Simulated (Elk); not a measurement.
# SrTl with the speed of light scaled

```yaml
crystal:
  lattice:
    - [4.03200, 0.00000, 0.00000]
    - [0.00000, 4.03200, 0.00000]
    - [0.00000, 0.00000, 4.03200]
  atoms:
    - { symbol: Sr, position: [0.00000, 0.00000, 0.00000] }
    - { symbol: Tl, position: [0.50000, 0.50000, 0.50000] }
```

The cell is entry 1540774 of the Crystallography Open Database, unrelaxed.

All numbers are PBEsol results (scalar-relativistic) from Elk 11.2.3 (with local patches), with a Γ-centred 8×8×8 k mesh, Fermi–Dirac smearing of 0.054 eV, R·Kmax = 7.5, lmax = 8, sphere radii Sr 2.86, Tl 3.08 bohr, no spin polarisation. Methods: all-electron APW+lo with Dirac cores.

Spin–orbit coupling is left out of the bands (the Dirac cores keep it), which matters for the heavy atoms. Elk's basis wasn't converged run by run.

The speed of light is multiplied by the factor in the first column at a fixed cell: 100 is the non-relativistic limit, and factors under 1 make relativity stronger than in nature. Core levels are depths below the Fermi level (valence top where gapped); d and s states are counted within 12 eV under the Fermi level.

```json
{"c/c0": "1", "N(EF), interpolated DOS (states/eV/atom)": "0.59", "Tl 5s (eV)": "126.7", "Tl 4p splitting (eV)": "111.71", "filled s in the sphere (e)": "1.43", "sphere electrons − Z, Tl": "-0.720"}
{"c/c0": "1.3", "N(EF), interpolated DOS (states/eV/atom)": "?", "Tl 5s (eV)": "?", "Tl 4p splitting (eV)": "58.52", "filled s in the sphere (e)": "1.29", "sphere electrons − Z, Tl": "-0.837"}
{"c/c0": "5", "N(EF), interpolated DOS (states/eV/atom)": "0.57", "Tl 5s (eV)": "100.0", "Tl 4p splitting (eV)": "3.42", "filled s in the sphere (e)": "?", "sphere electrons − Z, Tl": "-0.989"}
{"c/c0": "100", "N(EF), interpolated DOS (states/eV/atom)": "0.57", "Tl 5s (eV)": "99.2", "Tl 4p splitting (eV)": "0.01", "filled s in the sphere (e)": "1.11", "sphere electrons − Z, Tl": "-0.999"}
```

Question: Give the missing entry: row "5", column "filled s in the sphere (e)".

Answer: 1.12.

Question: What belongs in the row "1.3", column "N(EF), interpolated DOS (states/eV/atom)"?

Answer: 0.58.

Question: What belongs in the row "1.3", column "Tl 5s (eV)"?

Answer: 113.7.

Question: One more run gave N(EF), interpolated DOS (states/eV/atom) = 0.57, Tl 5s (eV) = 101.6, Tl 4p splitting (eV) = 9.67, filled s in the sphere (e) = 1.14, sphere electrons − Z, Tl = -0.971. By which factor was the speed of light scaled?

Answer: 3. The s level of the table deepens steadily as c falls, which places it among the rows.

Question: How does the Tl 4p splitting scale with c?

Answer: From c/c0 = 1 to 5 it falls from 111.71 to 3.42 eV, a power of c^-2.17. First-order theory gives c^−2; the excess comes from higher orders in (Z/c)², which pull the p1/2 state in.

Time and hardware: 5 timed runs behind this (inputs of 2 atoms) took 20 to 22 s of wall time each (median 21 s), on one thread of Arm Neoverse V2. Launch command: `OMP_NUM_THREADS=1 elk`. The hosts were shared with other jobs.
